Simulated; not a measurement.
Crystal: NaBi.

```xyz
2
Lattice="3.4052 0.0000 0.0000 0.0000 3.4052 0.0000 0.0000 0.0000 4.8671" Properties=species:S:1:pos:R:3 pbc="T T T"
Bi    0.0000    0.0000    0.0000
Na    1.7026    1.7026    2.4336
```

The cell is a database's computed one.

```yaml
Program: an electronic-structure code
Task: relaxation of cell and atoms
Functional: LDA
Potentials_or_basis: all-electron LAPW, scalar-relativistic
Basis_error_allowed: 0.001 eV/atom
k_mesh: 8 × 8 × 6
Occupations: fermi-dirac, width 0.05 eV
Spin: no spin polarisation
```

At the start: volume 28.22 Å³/atom.

How do energy, volume and symmetry change on relaxing?

Over 5 steps the energy falls by 11.4 meV/atom and the volume is 26.47 Å³/atom (-6.2 %); space group P4/mmm (No. 123, to 0.05 Å).

The path:
```
step  energy change (eV)  largest force (eV/Å)  volume (Å³)
   1              0.0000                0.0000        56.44
   2             -0.0211                0.0000        53.76
   3             -0.0227                0.0000        52.92
   4             -0.0228                0.0000        52.94
   5             -0.0228                0.0000        52.94
```

Final structure:
```
Bi Na
1.0
     3.34361    0.00000    0.00000
     0.00000    3.34361    0.00000
     0.00000    0.00000    4.73524
Bi Na
1 1
Direct
  0.00000 0.00000 0.00000
  0.50000 0.50000 0.50000
```

The LDA cell relaxation behind this (2 atoms in its input) needed 86 s (wall time) on one thread of Intel Xeon at 2.5 GHz (Skylake/Cascade Lake), with a peak memory of 0.4 GiB. Command: `dft run input.yaml --threads 1 --pin off --max-ram 3072MiB --backend cpu --events-out ev --progress --plain --runs-dir out`. The host was shared, so the time is rough. The program was a development build.
